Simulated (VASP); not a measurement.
CsCaF3:

```
Cs Ca F
1.0
     4.52053    0.00000    0.00000
     0.00000    4.52053    0.00000
     0.00000    0.00000    4.52053
Cs Ca F
1 1 3
Direct
  0.00000 0.00000 0.00000
  0.50000 0.50000 0.50000
  0.50000 0.50000 0.00000
  0.50000 0.00000 0.50000
  0.00000 0.50000 0.50000
```

The cell comes from a database or a generator and needn't be the stable form of this composition.

Base run:

```yaml
Program: VASP 6.6.1
Functional: HSE03
Potentials_or_basis: VASP PAW PBE potentials, release 64 (Cs_sv, Ca_sv, F)
Cutoff: 520 eV
k_mesh: 4 × 4 × 4
Occupations: gaussian, width 0.02 eV
Spin: no spin polarisation
```

Its results: band gap on the k mesh 8.93 eV, direct; pressure 1.1 GPa.

Problem. The run is repeated on the same cell with these changes: functional from HSE03 to PBE0. What comes out?

Solution. Band gap on the k mesh 9.95 eV, direct; pressure 1.0 GPa.

Caveats: the PAW data sets were made with another functional, which shifts forces and pressure a little; spin-orbit coupling is left out, which moves the levels of the heavy elements.

Wall time of the runs with 5 atoms in the input: HSE03 band structure, 15 min; PBE0 band structure, 16 min. They ran on 4 MPI ranks of Intel Xeon 6975P-C (Granite Rapids). Launch command: `mpirun -np 4 vasp_std > vasp.out`. The times give a sense of scale, and aren't a controlled comparison. The hosts were shared with other jobs.
